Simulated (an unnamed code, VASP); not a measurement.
**MgTe in VASP and in the unnamed code**

Contents of INCAR:

```
SYSTEM = MgTe
PREC = Accurate
ENCUT = 520
EDIFF = 1E-6
ISMEAR = -1
SIGMA = 0.05
LREAL = .FALSE.
LASPH = .TRUE.
NELM = 100
ALGO = Normal
ISIF = 2
LWAVE = .FALSE.
LCHARG = .FALSE.
NBANDS = 16
```

Contents of KPOINTS:

```
Automatic mesh
0
G
  7 7 4
  0 0 0
```

Contents of POSCAR:

```
MgTe
1.0
    4.1573373163      0.0000000000      0.0000000000
   -2.0786686581      3.6003597280      0.0000000000
    0.0000000000      0.0000000000      6.7693691709
Te Mg
2 2
Direct
    0.6666666667      0.3333333333      0.7500000000
    0.3333333333      0.6666666667      0.2500000000
    0.0000000000      0.0000000000      0.0000000000
    0.0000000000      0.0000000000      0.5000000000
```

File input.yaml:

```yaml
crystal:
  lattice:
    - [4.1573373163, 0.0, 0.0]
    - [-2.0786686581, 3.600359728, 0.0]
    - [0.0, 0.0, 6.7693691709]
  atoms:
    - { symbol: Te, position: [0.6666666667, 0.3333333333, 0.75] }
    - { symbol: Te, position: [0.3333333333, 0.6666666667, 0.25] }
    - { symbol: Mg, position: [0.0, 0.0, 0.0] }
    - { symbol: Mg, position: [0.0, 0.0, 0.5] }
kpoints:
  mp_grid: { grid: [7, 7, 4] }
scf:
  occupations: { method: fermi_dirac, width: 0.05 }
hamiltonian:
  xc: lda
  pseudopotentials: { kind: all_electron, lapw: { basis_error: 0.002 } }
output:
  forces: true
  stress: true
  eigenvalues: true
```

Change from the starting cell: volume scaled by 0.96.

Alike in both runs: task single point; functional LDA; k mesh 7 × 7 × 4; occupations fermi-dirac, width 0.05 eV; no spin polarisation.

|  | VASP | unnamed code |
| --- | --- | --- |
| version | VASP 6.6.1 | unnamed code |
| potentials or method | VASP PAW LDA potentials, release 64 (Te, Mg) | all-electron LAPW, scalar-relativistic |
| plane-wave cutoff (eV) | 520 | see its input |

|  | VASP | unnamed code | unnamed code less VASP |
| --- | --- | --- | --- |
| gap on the k mesh at the Fermi level (eV) | 0.96 | 0.99 | +0.025 |
| least direct gap on the mesh (eV) | 1.95 | 1.93 | -0.024 |
| pressure (GPa) | -0.8 | -0.7 | +0.16 |

The unnamed code ran all-electron here, so the differences hold the error of VASP's frozen core and of both bases.

Caveats: spin-orbit coupling is left out, which moves the levels of the heavy elements; an odd mesh through Γ misses points on the zone boundary, where band edges often lie.

How long it took:

- unnamed code: 5.5 s of wall time on 2 threads of an AMD EPYC 7R43 (Zen 3), started by `dft run input.yaml --threads 2 --pin off --max-ram 6144MiB --backend cpu --events-out ev --progress --plain --runs-dir out`.

Each run was timed once on a shared host, so it is rough. A time includes anything else that the run computed. The unnamed code was a development build.
